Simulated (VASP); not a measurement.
A calculation with VASP 6.6.1 of Ti3AlC (native input, structure from a POSCAR):

The input INCAR:

```
PREC     = Accurate       # precision mode
ENCUT    = 520            # plane-wave cutoff, eV
EDIFF    = 1E-6           # SCF threshold, eV
ISMEAR   = 0              # smearing method
SIGMA    = 0.02           # smearing width, eV
LREAL    = False          # projectors in reciprocal space
LASPH    = True           # aspherical terms in the spheres
NELM     = 80             # most SCF steps
ALGO     = Fast           # electronic algorithm
ISIF     = 2              # what is computed and relaxed
LWAVE    = False          # write WAVECAR
LCHARG   = False          # write CHGCAR
GGA      = PE             # functional
```

KPOINTS

```
Automatic mesh
0
Gamma
  7 7 7
```

File POSCAR:

```
Ti3AlC
1.0
    4.1699373300      0.0000000000      0.0000000000
    0.0000000000      4.1699373300      0.0000000000
    0.0000000000      0.0000000000      4.1699373300
Ti Al C
3 1 1
Direct
    0.0000000000      0.5000000000      0.5000000000
    0.5000000000      0.0000000000      0.5000000000
    0.5000000000      0.5000000000      0.0000000000
    0.0000000000      0.0000000000      0.0000000000
    0.5000000000      0.5000000000      0.5000000000
```

Potentials or basis: VASP PAW PBE potentials, release 54 (Ti_sv, Al, C).

Command:

```console
$ cat potpaw_PBE.54/Ti_sv/POTCAR potpaw_PBE.54/Al/POTCAR potpaw_PBE.54/C/POTCAR > POTCAR
$ mpirun -np 1 vasp_std > vasp.out
```

The cell comes from a database or a generator and needn't be the stable form of this composition.

Q: Write the same calculation in another form: ASE script, structure from a CIF.

A: As run:

The input run.py:

```python
from ase.calculators.vasp import Vasp
from ase.dft.bandgap import bandgap
from ase.io import read

atoms = read('Ti3AlC.cif', primitive_cell=True, subtrans_included=False)
calc = Vasp(
    directory='calc',
    xc='pbe',
    pp='PBE',
    setups='recommended',
    pp_version='54',
    prec='Accurate',
    encut=520,
    ediff=1e-07,
    ismear=0,
    sigma=0.02,
    lreal=False,
    lasph=True,
    nelm=80,
    algo='Fast',
    isif=2,
    lwave=False,
    lcharg=True,
    lelf=True,
    lvhar=True,
    kpts=[7, 7, 7],
    gamma=True,
)
atoms.calc = calc

print('energy (eV):', atoms.get_potential_energy())
print('free energy (eV):', atoms.get_potential_energy(force_consistent=True))
print('forces (eV/A):')
print(atoms.get_forces())
print('stress (eV/A^3, Voigt):', atoms.get_stress())
print('Fermi level (eV):', calc.get_fermi_level())
gap, top, bottom = bandgap(calc)
print('band gap (eV):', gap, 'from (spin, k, band)', top, 'to', bottom)
```

The input Ti3AlC.cif:

```cif
data_Ti3AlC
_cell_length_a 4.16993733
_cell_length_b 4.16993733
_cell_length_c 4.16993733
_cell_angle_alpha 90.00000000
_cell_angle_beta 90.00000000
_cell_angle_gamma 90.00000000
_space_group_name_H-M_alt 'Pm-3m'
_space_group_name_Hall '-P 4 2 3'
_space_group_IT_number 221
loop_
_space_group_symop_operation_xyz
'x,y,z'
'-x,-y,-z'
'-y,x,z'
'y,-x,-z'
'-x,-y,z'
'x,y,-z'
'y,-x,z'
'-y,x,-z'
'x,-y,-z'
'-x,y,z'
'-y,-x,-z'
'y,x,z'
'-x,y,-z'
'x,-y,z'
'y,x,-z'
'-y,-x,z'
'z,x,y'
'-z,-x,-y'
'z,-y,x'
'-z,y,-x'
'z,-x,-y'
'-z,x,y'
'z,y,-x'
'-z,-y,x'
'-z,x,-y'
'z,-x,y'
'-z,-y,-x'
'z,y,x'
'-z,-x,y'
'z,x,-y'
'-z,y,x'
'z,-y,-x'
'y,z,x'
'-y,-z,-x'
'x,z,-y'
'-x,-z,y'
'-y,z,-x'
'y,-z,x'
'-x,z,y'
'x,-z,-y'
'-y,-z,x'
'y,z,-x'
'-x,-z,-y'
'x,z,y'
'y,-z,-x'
'-y,z,x'
'x,-z,y'
'-x,z,-y'
loop_
_atom_site_label
_atom_site_type_symbol
_atom_site_symmetry_multiplicity
_atom_site_Wyckoff_symbol
_atom_site_fract_x
_atom_site_fract_y
_atom_site_fract_z
_atom_site_occupancy
Ti1 Ti 3 c 0.0000000000 0.5000000000 0.5000000000 1
Al1 Al 1 a 0.0000000000 0.0000000000 0.0000000000 1
C1 C 1 b 0.5000000000 0.5000000000 0.5000000000 1
```

Potentials or basis: VASP PAW PBE potentials, release 54 (Ti_sv, Al, C).

The run is started by

```sh
$ python run.py
```

Both were run:

|  | native input, structure from a POSCAR | ASE script, structure from a CIF |
| --- | --- | --- |
| Pressure | 1.0 GPa | 1.0 GPa |
| Band gap on the k mesh | none (metal or under the smearing width) | none (metal or under the smearing width) |

Keys that steer only the numerical path or the files written may differ.

Timing: of two timed runs behind this (PBE single point; inputs of 5 atoms), the shorter took 37 s of wall time and the longer 51 s, on one MPI rank of Intel Xeon 6975P-C (Granite Rapids). The hosts were shared with other jobs, which can slow a run.
